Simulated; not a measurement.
Li2FeS2:

```
Fe S Li
1.0
    -1.69477    2.32935    5.51885
     1.69477   -2.32935    5.51885
     1.69477    2.32935   -5.51885
Fe S Li
1 2 2
Direct
  0.00000 0.00000 0.00000
  0.13619 0.63619 0.50000
  0.86381 0.36381 0.50000
  0.30159 0.30159 0.00000
  0.69841 0.69841 0.00000
```

The cell comes from a database or a generator and needn't be the stable form of this composition.

Base run:

* Program: an electronic-structure code
* Functional: PBE
* Potentials or basis: built-in PAW
* Cutoff: 420 eV (not typed: the program's choice for these potentials)
* k mesh: 10 × 10 × 10
* Occupations: fermi-dirac, width 0.05 eV
* Spin: collinear spin, random start
* Starting moments: [-1.14, 0.0, 0.0, 0.0, 0.0] μB

Its results: band gap on the k mesh none (metal or under the smearing width); pressure 0.9 GPa; largest force 0.044 eV/Å.

**Question.** The run is repeated on the same cell with these changes: spin from collinear spin, random start to no spin polarisation. What comes out?

**Answer.** Band gap on the k mesh none (metal or under the smearing width); pressure -1.7 GPa; largest force 0.627 eV/Å.

Caveats: a cell with one magnetic atom can't hold antiferromagnetic order, which such compounds often take (some runs).

Cost: of two timed runs behind this (PBE single point; inputs of 5 atoms), the shorter needed 9.4 s of wall time and the longer 4.8 min, on 2 threads of Arm Neoverse V2. Launch command: `dft run input.yaml --threads 2 --pin off --max-ram 5632MiB --backend cpu --events-out ev --progress --plain --runs-dir out`. The hosts were shared, and the program was a development build.
